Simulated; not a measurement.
**Mg3Zr: what symmetry allows forces and stress to be**

```yaml
crystal:
  lattice:
    - [-0.28205, 3.41128, 3.41128]
    - [3.41128, -0.28205, 3.41128]
    - [3.41128, 3.41128, -0.28205]
  atoms:
    - { symbol: Mg, position: [0.00000, 0.00000, 0.00000] }
    - { symbol: Mg, position: [0.26737, 0.26737, 0.26737] }
    - { symbol: Mg, position: [0.73263, 0.73263, 0.73263] }
    - { symbol: Zr, position: [0.50000, 0.50000, 0.50000] }
```

Method: DFT PBE, scalar-relativistic, plane waves, PAW.

Settings: cutoff 420 eV, Γ-centred mesh 9×9×9 on the computed 4-atom cell, Gaussian smearing of 0.10 eV; no spin polarisation.

This distorted cell has space group R-3m, with 12 operations.

Without a calculation: in which directions can each atom feel a force?

A force must be left unchanged by every operation that keeps its atom in place, so it lies in the space that those operations leave fixed. Atoms that the group maps onto each other feel forces of one size.
```tsv
atom	site symmetry	operations at the site	equivalent to atom	allowed force (Cartesian)
Mg1	-3m	12	1	none
Mg2	3m	6	2	along (0.58, 0.58, 0.58)
Mg3	3m	6	2	along (0.58, 0.58, 0.58)
Zr4	-3m	12	4	none
```

That leaves 1 independent force component of 12. A relaxation in this cell that keeps the symmetry moves the atoms in these directions alone.

And the stress tensor?

It must be invariant under the point group, which leaves 2 independent components: xx = yy, xx = zz, yy = zz, yz = xz, yz = xy, xz = xy.

Do the computed values obey this?

Yes. Forces (eV/Å):
```
Mg1  0.000  0.000  0.000
Mg2 -1.034 -1.034 -1.034
Mg3  1.034  1.034  1.034
Zr4  0.000  0.000  0.000
```

Stress (GPa, compression positive, xx yy zz yz xz xy): 1.50 1.50 1.50 6.82 6.82 6.82. The program imposes the same operations on density, forces and stress, so this confirms the analysis and is no independent test of the calculation.

Timing: the PBE single point behind this (4 atoms in its input) took 20 s on one thread (processor not recorded). The command was `dft run input.yaml --threads 1 --pin off --max-ram 1331MiB --backend cpu --events-out ev --progress --plain --runs-dir out`. The program was a development build.
